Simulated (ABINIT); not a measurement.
The system is CuO.

```
Cu O
1.0
     2.87950    0.00000    0.00000
     0.03907    2.87928    0.00000
     0.01750    0.01724    5.17634
Cu O
2 2
Direct
  0.00000 0.50000 0.00000
  0.50000 0.00000 0.50000
  0.99842 0.00167 0.74989
  0.00158 0.99833 0.25011
```

The cell comes from a database or a generator and needn't be the stable form of this composition.

Base run:

```yaml
Program: ABINIT 10.8.3 (patched build)
Functional: PBEsol
Potentials_or_basis: JTH PAW PBE v2.0
Cutoff: 707 eV
k_mesh: 7 × 7 × 4
Occupations: fermi-dirac, width 0.05 eV
Spin: no spin polarisation
```

Its results: band gap on the k mesh none (metal or under the smearing width); pressure -1.8 GPa; largest force 0.013 eV/Å.

Question: The run is repeated on the same cell with these changes: potentials or basis from JTH PAW PBE v2.0 to PseudoDojo NC SR PBEsol v0.4 stringent; cutoff from 707 eV to 1415 eV. What comes out?

Answer: Band gap on the k mesh none (metal or under the smearing width); pressure -2.2 GPa; largest force 0.014 eV/Å.

Caveats: the run has no spin polarisation; semilocal functionals often make such compounds metallic where correlation or magnetic order opens a gap, which also shifts bond lengths; the PAW data sets were made with another functional, which shifts forces and pressure a little (some runs).

Of two timed runs behind this (PBEsol single point; inputs of 4 atoms), the shorter took 3 min of wall time and the longer 8.5 min, on one thread of Intel Xeon 6975P-C (Granite Rapids). Launch command: `abinit run.abi > log 2>&1`. The hosts were shared with other jobs.
